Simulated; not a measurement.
**How much do the gradients of BaPb2C2O6F2 depend on the method?**

Cell: a Materials Project structure (computed, not necessarily an observed phase), atoms as given.

Space group R-3m:H (No. 166); a = 5.2488, c = 24.0514 Å, γ = 120.00°.

| site | Wyckoff | site symmetry | x | y | z |
| --- | --- | --- | --- | --- | --- |
| Ba | 3a | -3m | 0.0000 | 0.0000 | 0.0000 |
| Pb | 6c | 3m | 0.0000 | 0.0000 | 0.2166 |
| C | 6c | 3m | 0.0000 | 0.0000 | 0.4298 |
| O | 18h | .m | 0.8571 | 0.1429 | 0.4306 |
| F | 6c | 3m | 0.0000 | 0.0000 | 0.3098 |

One atom of each set is listed; the run and its k-mesh use a cell of 13 atoms with edges of 8.57, 8.57, 8.57 Å.

First run. Level of theory: DFT, PBE, plane waves and PAW, scalar-relativistic, 420 eV cutoff, Γ-centred 5×5×5 k-points, Fermi–Dirac smearing 0.02 eV.

```csv
site,V_zz (10²¹ V/m²),η
Ba,-4.77,0.00
Pb,-16.55,0.00
C,2.53,0.00
O,10.70,0.67
F,5.95,0.00
```

Second run. The same atoms and settings, except that spin–orbit coupling is included (fully relativistic PAW files).

Question: Given the first result, estimate the second.

Answer: 

```
site    V_zz     η  change of V_zz
  Ba   -4.91  0.00           -0.14
  Pb  -16.57  0.00           -0.02
   C    2.52  0.00           -0.01
   O   10.65  0.64           -0.05
   F    6.44  0.00           +0.49
```

The largest change of V_zz is on F, from 5.95 to 6.44. In per cent, |V_zz| changes by +3 on Ba, 0 on Pb, 0 on C, 0 on O, +8 on F (all sites that start above 0.5).

Of two timed runs behind this (inputs of 13 atoms), the shorter took 24 s of wall time and the longer 3.9 min, on one thread of Arm Neoverse V1. Launch command: `dft run input.yaml --threads 1 --pin off --max-ram 2560MiB --backend cpu --events-out ev --progress --plain --runs-dir out`. The hosts were shared with other jobs. The program was a development build.
